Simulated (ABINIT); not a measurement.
**HgTe: single point with PBEsol**

HgTe:

```xyz
2
Lattice="0.0000 2.9928 2.9928 2.9928 0.0000 2.9928 2.9928 2.9928 0.0000" Properties=species:S:1:pos:R:3 pbc="T T T"
Hg    3.1581    5.6852    3.0993
Te    2.8275    3.2931    2.8862
```

The cell comes from a database or a generator and needn't be the stable form of this composition.

The cell isn't the ideal one: cell squeezed.

```yaml
Program: ABINIT 10.8.3 (patched build)
Task: single point
Functional: PBEsol
Potentials_or_basis: unnamed-code PAW PBE default generated set, frozen core
Cutoff: 419 eV
k_mesh: 6 × 6 × 6
Occupations: fermi-dirac, width 0.05 eV
Spin: no spin polarisation
```

| Quantity | Value |
| --- | --- |
| Pressure | 12.3 GPa |
| Largest force | 3.265 eV/Å |
| Band gap on the k mesh | none (metal or under the smearing width) |

Forces in eV/Å, atoms in the order of the input:
```
Hg   0.059  3.257  0.223
Te  -0.059 -3.257 -0.223
```

Stress tensor (GPa, compression positive):
```
 5.94  5.15 -0.14
 5.15 28.36  2.82
-0.14  2.82  2.61
```

Levels at points of the mesh, in eV from the Fermi level:
```csv
k point,band 15,band 16,band 17,band 18,band 19,band 20,band 21,band 22
"(0.00, 0.00, 0.00)",-7.13,-0.93,-0.40,-0.17,0.51,5.51,6.04,7.22
"(0.50, 0.00, 0.00)",-6.93,-5.89,-0.57,-0.19,2.56,4.08,4.82,5.17
"(0.00, 0.50, 0.00)",-6.98,-5.40,-0.10,0.38,1.88,3.77,4.59,4.74
"(0.50, 0.50, 0.00)",-6.18,-4.97,-3.11,-2.18,-0.80,3.60,9.87,10.00
"(0.00, 0.00, 0.50)",-6.96,-6.06,-0.75,-0.23,2.70,4.00,4.98,5.32
"(0.50, 0.00, 0.50)",-6.47,-5.75,-2.55,-2.32,-1.28,4.23,9.70,9.77
"(0.00, 0.50, 0.50)",-6.23,-5.26,-2.93,-2.05,-1.03,3.71,9.81,9.98
"(0.50, 0.50, 0.50)",-7.05,-6.18,-0.71,-0.49,2.92,3.90,4.94,5.52
```

Run time: 2.3 min on 1 thread of Arm Neoverse V1, with other jobs on the host, peak memory 0.33 GiB.

Caveat: the PAW data sets were made with another functional, which shifts forces and pressure a little; the atomic spheres overlap. Spin-orbit coupling is left out, which matters for the levels of Hg, Te.
